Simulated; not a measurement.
YbAs:

```
Yb As
1.0
     0.00000    2.84900    2.84900
     2.84900    0.00000    2.84900
     2.84900    2.84900    0.00000
Yb As
1 1
Direct
  0.00000 0.00000 0.00000
  0.50000 0.50000 0.50000
```

| Quantity | Value |
| --- | --- |
| Program | unnamed code |
| Task | single point |
| Functional | PBE |
| Potentials or basis | built-in PAW |
| Cutoff | 420 eV (not typed: the program's choice for these potentials) |
| k mesh | 8 × 8 × 8 |
| Occupations | fermi-dirac, width 0.05 eV |
| Spin | collinear spin, ferromagnetic start |
| Starting moments | [1.0, 0.0] μB |

On this cell: pressure 3.7 GPa; largest force zero by symmetry; net moment 0.00 μB per cell; band gap on the k mesh none (metal or under the smearing width).

The same run follows on a disturbed copy (atoms moved at random, drawn with an rms of 0.05 Å):

```
Yb As
1.0
     0.00000    2.84900    2.84900
     2.84900    0.00000    2.84900
     2.84900    2.84900    0.00000
Yb As
1 1
Direct
  0.00133 0.99301 0.99835
  0.49244 0.49999 0.50646
```

Question: What changes?

Answer: The energy (extrapolated to zero smearing) moves by +2.8 meV/atom; pressure 3.7 GPa; largest force 0.263 eV/Å; net moment 0.00 μB per cell; band gap on the k mesh none (metal or under the smearing width).

Forces on the atoms (eV/Å):
```
Yb   0.261 -0.013 -0.033
As  -0.261  0.013  0.033
```

Stress tensor (GPa, compression positive):
```
3.83 0.00 0.01
0.00 3.63 0.00
0.01 0.00 3.64
```

Caveats: spin-orbit coupling is left out, which moves the levels of the heavy elements; without U or exact exchange the f levels are misplaced, which can close gaps and shift moments and volumes; the starting moments weren't kept.

Of two timed runs behind this (PBE single point; inputs of 2 atoms), the shorter needed 6.6 s of wall time and the longer 76 s, on one thread of Intel Xeon at 2.3 GHz. Launch command: `dft run input.yaml --threads 1 --pin off --max-ram 3584MiB --backend cpu --events-out ev --progress --plain --runs-dir out`. The hosts were shared, so the times are rough. The program was a development build.
